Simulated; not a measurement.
# Point defect: Hf on a Sn site in SnS$_{2}$

All numbers below come from DFT PBE, scalar-relativistic, plane waves, PAW. (420 eV cutoff, 2×2×2 k-mesh, shifted by half a step, Gaussian smearing of 0.01 eV, collinear spin in charge +1, -1 alone)

Host crystal, relaxed:

```cif
data_structure
_symmetry_space_group_name_H-M 'P 1'
_symmetry_Int_Tables_number 1
_cell_length_a 3.7031
_cell_length_b 3.7031
_cell_length_c 6.8277
_cell_angle_alpha 90.000
_cell_angle_beta 90.000
_cell_angle_gamma 120.000
_cell_volume 81.08
loop_
_atom_site_label
_atom_site_type_symbol
_atom_site_fract_x
_atom_site_fract_y
_atom_site_fract_z
_atom_site_occupancy
Sn1 Sn 0.00000 0.00000 0.00000 1
S1 S 0.33333 0.66667 0.21645 1
S2 S 0.66667 0.33333 0.78355 1
```

Supercell of 48 atoms, rows in host cell vectors: -3 -1 -1; 1 3 1; 3 1 -1. Atoms relax at the host's cell, keeping the symmetry that the supercell leaves at the site. The cell is small, so energies carry finite-size errors of tenths of an eV. The host's Kohn–Sham gap is 1.53 eV. Atoms are taken from and returned to the elements' standard states. Charged cells are corrected for image charges with the computed static dielectric tensor (mean 12.3) and aligned with the host's potential at far atoms (alignment terms reach 0.13 eV). No band-filling term is added, and the Fermi level counts from the host's valence band top.

Spin-orbit coupling is left out, which matters for the bands and energies of heavy elements. Starting moments were lost in some runs.

Defect: Hf on a Sn site at (0.000, 0.000, 0.000) of the host cell.

(1) What is the formation energy of the neutral defect?

(2) Does the neutral defect carry a moment, and how do its surroundings relax?

(3) Charges +1, 0, -1 were computed. Which is stable where in the gap?

Results:

(1) -3.02 eV.

(2) The neutral run had no spin polarisation, so a moment wasn't tested. The nearest neighbours before are 6 S at 2.60 Å; after relaxation the atoms near the site are 6 S at 2.58 Å; the largest move is 0.02 Å.

(3) Among the charges computed the stable one is 0 at the valence band top, changing to -1 at 1.51 eV. In charge +1 the extra carrier would gain by moving to a band edge of the host, so it isn't bound in the gap. In charge +1, -1 the cell has partly filled bands: a level of the defect may be part filled, the carrier may sit in the host's bands, or levels may cross between the k points, so transitions that involve it are doubtful. Levels between neighbouring charges: (+1/0) -0.15 eV, (0/-1) 1.51 eV.

Cost: 7 of the runs behind this (inputs of 2 to 48 atoms) needed 6.6 s to 6.8 min of wall time each (median 53 s), on 1 to 10 threads of various Arm Neoverse and Intel Xeon processors (where recorded). For example: PBE single point, 53 s on 4 threads; PBE relaxation (3 runs), 2 to 6.8 min each on 4 threads. Launch command of the longest: `dft run input.yaml --threads 4 --pin off --max-ram 10240MiB --backend cpu --events-out ev --progress --plain --runs-dir out`. Each time covers all that its run computed. Some machines were shared, and the program was a development build.
